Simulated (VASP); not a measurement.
LiBi: equation of state with PBE

The system is LiBi.

```xyz
2
Lattice="3.3206 0.0000 0.0000 0.0000 3.3206 0.0000 0.0000 0.0000 4.3198" Properties=species:S:1:pos:R:3 pbc="T T T"
Bi    0.0000    0.0000    0.0000
Li    1.6603    1.6603    2.1599
```

The cell comes from a database or a generator and needn't be the stable form of this composition.

```yaml
Program: VASP 6.6.1
Task: equation of state
Functional: PBE
Potentials_or_basis: VASP PAW PBE potentials, release 64 (Bi_d, Li_sv)
Cutoff: 520 eV
k_mesh: 8 × 8 × 6
Occupations: fermi-dirac, width 0.05 eV
Spin: no spin polarisation
Further_INCAR_settings: ALGO = Normal; EDIFF = 1e-07; NBANDS = 16
```

```
Equilibrium volume                        : 24.17 Å³/atom
Bulk modulus at fixed shape and positions : 38 GPa
Pressure derivative of the bulk modulus   : 4.3
```

Energy against volume, from the lowest point:
```csv
volume (Å³/atom),energy (meV/atom)
22.387,17.66
22.863,9.11
23.339,3.50
23.816,0.56
24.292,0.00
24.768,1.60
25.245,5.12
```

All runs of the series together: 6.2 min on 1 thread of Intel(R) Xeon(R) Platinum 8488C (Sapphire Rapids), with other jobs on the host.

Caveat: the cutoff is under 1.25 times the usual one of these potentials, so pressure, stress and relaxed cells hold a basis-set (Pulay) error; the cell was scaled at fixed shape and fractional positions, which overstates the stiffness of a crystal with free parameters, most of all of layers and chains.
